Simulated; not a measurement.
**Nuclear-site quantities of FeSi$_{2}$ as the cell is scaled**

```
Fe Si
1.0
     2.68400    0.00000    0.00000
     0.00000    2.68400    0.00000
     0.00000    0.00000    5.12800
Fe Si
1 2
Direct
  0.00000 0.00000 0.00000
  0.50000 0.50000 0.27000
  0.50000 0.50000 0.73000
```

Atoms are numbered in the order listed.

The cell is COD entry 9016134, as deposited and not checked against the literature; nothing was relaxed. It differs from other determinations.

Computed with DFT, PBEsol, all-electron PAW with datasets made for the crystal, scalar-relativistic.

Sampling and basis: a Γ-centred 14×14×7 k mesh, Fermi–Dirac smearing of 0.08 eV, cutoff 320 eV (chosen by the program for this cell), spin-polarised from start moments Fe1 3 μB (the moments died away, and the run ended non-magnetic).

The contact density is the mean electron density over the nuclear volume; its changes set Mössbauer isomer shifts. Changes below are taken from the unscaled cell, where it is 100408 e/Å³ at Fe1, 12769.4 e/Å³ at Si2.

Volumes at which the program chose other datasets or cutoffs are left out.

The datasets are made afresh for each cell, so very small changes are uncertain.

Question: Does compression raise or lower the contact density at Si2?

Answer: It lowers it, by 0.48 e/Å³ over the whole range.

Question: Tabulate the changes with volume.

Answer: 
```
V/V(cell)  P (GPa)  Δρ(0) Fe1 (e/Å³)  Δρ(0) Si2 (e/Å³)  cell moment (μB)
   0.9400     12.4              1.84             -0.40              0.00
   0.9600      7.3              1.21             -0.28              0.00
   0.9800      2.6              0.61             -0.14              0.00
   0.9900      0.5              0.31             -0.07              0.00
   1.0000     -1.5              0.00              0.00              0.00
   1.0100     -3.5             -0.29              0.08              0.00
```

Time and hardware: 6 timed runs behind this (inputs of 3 atoms) needed 38 to 56 s of wall time each (median 49 s), on one thread of Arm Neoverse V1 or Arm Neoverse V2. Launch command: `dft run input.yaml --threads 1 --pin off --max-ram 6144MiB --backend cpu --events-out ev --progress --plain --runs-dir out`. The hosts were shared, and the program was a development build.
